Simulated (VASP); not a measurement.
Input of a VASP 6.6.1 run:

The input INCAR:

```
SYSTEM = HgS
PREC     = Accurate       ! precision mode
ENCUT    = 520            ! plane-wave cutoff, eV
EDIFF    = 1E-7           ! SCF threshold, eV
ISMEAR   = 0              ! smearing method
SIGMA    = 0.1            ! smearing width, eV
LREAL    = .False.        ! projectors in reciprocal space
LASPH    = .True.         ! aspherical terms in the spheres
NELM     = 100            ! most SCF steps
ALGO     = Normal         ! electronic algorithm
ISIF     = 2              ! what is computed and relaxed
LWAVE    = .False.        ! write WAVECAR
LCHARG   = .True.         ! write CHGCAR
GGA      = PE             ! functional
LELF     = .True.         ! ELF
LVHAR    = .True.       
NBANDS   = 16             ! bands
```

The input KPOINTS:

```
regular mesh
0
Gamma
  14 14 14
  0 0 0
```

POSCAR

```
HgS
1.0
    0.0000000000      2.7836688197      2.7836688197
    2.7836688197      0.0000000000      2.7836688197
    2.7836688197      2.7836688197      0.0000000000
Hg S
1 1
Direct
    0.0000000000      0.0000000000      0.0000000000
    0.5000000000      0.5000000000      0.5000000000
```

Potentials or basis: VASP PAW PBE potentials, release 64 (Hg, S).

Run with:

```bash
$ cat potpaw_PBE.64/Hg/POTCAR potpaw_PBE.64/S/POTCAR > POTCAR
$ mpirun -np 1 vasp_std > vasp.out
```

What does it give for the pressure?

0.3 GPa.

What does it give for the band gap on the k mesh?

None (metal or under the smearing width).

The run has no spin-orbit coupling, so splittings on Hg are missing.

Time and hardware: the PBE single point behind this (2 atoms in its input) took 34 s of wall time on one MPI rank of Intel Xeon Platinum 8559C (Emerald Rapids). The host was shared with other jobs, which can slow a run.
